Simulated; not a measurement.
YMoClO₄, a database entry at a rescaled volume

```
Y Cl Mo O
1.0
     5.17796    3.66195    0.00000
     5.17796   -3.66195    0.00000
     2.03994    0.00000   -6.61859
Y Cl Mo O
2 2 2 8
Direct
  0.22105 0.22105 0.88962
  0.77895 0.77895 0.11038
  0.00979 0.00979 0.23778
  0.99021 0.99021 0.76222
  0.36315 0.36315 0.26920
  0.63685 0.63685 0.73080
  0.29580 0.29580 0.53380
  0.70420 0.70420 0.46620
  0.45830 0.45830 0.79700
  0.54170 0.54170 0.20300
  0.50958 0.88778 0.84680
  0.11222 0.49042 0.15320
  0.49042 0.11222 0.15320
  0.88778 0.50958 0.84680
```

Single point with r2SCAN, no spin polarisation. Cutoff 500 eV, PAW datasets, 5×5×4 Γ-centred k mesh, fermi-dirac filling (width 0.1 eV).

Task: Metal or insulator? Give the gap.

Result: The gap is 2.97 eV, indirect (the least direct gap found is 3.29 eV). A semilocal functional usually gives too small a gap.

Task: Where is the largest force?

Result: The largest is on O7 (and as large on other atoms): 0.74 eV/Å, components (0.05, 0.00, 0.73). It makes 1° with the line to a nearest neighbour, Mo5 at 1.76 Å, pointing towards it.

Task: Which orbitals make up the band edges?

Result: Within 0.7 eV of the edges, the states project mainly on Cl p (73 %) and O p (23 %) below the gap and on Mo d (55 %) and O p (33 %) above it.

Task: Give the Bader charges.

Result: Bader charges in e: Y +2.32, Mo +2.75, Cl -0.75, O -1.13 to -1.02. In the mean Mo gives up most and O takes most.

Task: What does the stress say?

Result: The pressure is -4.8 GPa (compression positive), so with the atoms held at these fractions the cell would first shrink. The principal stresses -5.3, -5.0, -4.2 GPa differ, so its shape would change too.

Origin: a database entry at a rescaled volume.

Run time: the run behind this (14 atoms in its input) took 4.3 min of wall time on one thread (processor not recorded). The program was a development build.
